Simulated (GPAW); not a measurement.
The system is PtS2.

```
CELL_PARAMETERS angstrom
3.54320 0.00000 0.00000
-1.77160 3.06850 0.00000
0.00000 0.00000 5.03880
ATOMIC_POSITIONS crystal
Pt 0.00000 0.00000 0.00000
S 0.66667 0.33333 0.77300
S 0.33333 0.66667 0.22700
```

- Program: GPAW 26.7.0
- Task: relaxation of cell and atoms
- Functional: BLYP
- Potentials or basis: PAW data sets generated in the run's folder for this functional
- Cutoff: 600 eV
- Basis: pw
- k mesh: 9 × 9 × 5
- Occupations: fermi-dirac, width 0.05 eV
- Spin: no spin polarisation

At the start: pressure 18.5 GPa; volume 18.26 Å³/atom.

Q: Where does the relaxation end?

A: Over 19 steps the energy falls by 170.9 meV/atom and the volume is 30.09 Å³/atom (+64.8 %); space group P-3m1 (No. 164, to 0.05 Å).

The path:
```
step  energy change (eV)  largest force (eV/Å)  pressure (GPa)  volume (Å³)
   1              0.0000                1.7751           18.49        54.78
   2             -0.2253                0.9667           11.19        56.46
   3             -0.3698                0.0457            2.38        59.18
   4             -0.3760                0.1900            1.03        59.79
   5             -0.3797                0.2419            0.38        60.23
   6             -0.3889                0.2840           -0.69        61.32
   7             -0.4020                0.2375           -1.44        62.87
   8             -0.4159                0.0691           -1.41        64.60
   9             -0.4238                0.1035           -0.75        65.51
  10             -0.4300                0.2195           -0.02        65.89
  11             -0.4414                0.3324            1.03        66.39
  12             -0.4581                0.3546            1.88        67.41
  13             -0.4772                0.2100            1.81        69.53
  14             -0.4899                0.0415            0.96        72.40
  15             -0.4990                0.0225            0.28        76.18
  16             -0.5059                0.0202            0.12        81.12
  17             -0.5093                0.0509            0.16        85.32
  18             -0.5114                0.0304            0.09        88.32
  19             -0.5126                0.0005            0.00        90.27
```

Final structure:
```cif
data_structure
_symmetry_space_group_name_H-M 'P 1'
_symmetry_Int_Tables_number 1
_cell_length_a 3.6348
_cell_length_b 3.6348
_cell_length_c 7.8895
_cell_angle_alpha 90.000
_cell_angle_beta 90.000
_cell_angle_gamma 120.000
_cell_volume 90.27
loop_
_atom_site_label
_atom_site_type_symbol
_atom_site_fract_x
_atom_site_fract_y
_atom_site_fract_z
_atom_site_occupancy
Pt1 Pt 0.00000 0.00000 0.00000 1
S1 S 0.66667 0.33333 0.84179 1
S2 S 0.33333 0.66667 0.15821 1
```

Caveat: the real-space grid changes only in steps as the cell moves; the volume moved by over 15 % at a fixed basis, so the end points are rough; this functional lacks dispersion, which binds the layers, so the pressure and a relaxed spacing across them are unreliable, and here the layers came unbound; the volume moved by +65 % from the deposited cell, more than functionals usually miss.

Timing: the BLYP cell relaxation behind this (3 atoms in its input) needed 14 min on one thread of Arm Neoverse V2. The host was shared, so the time is rough.
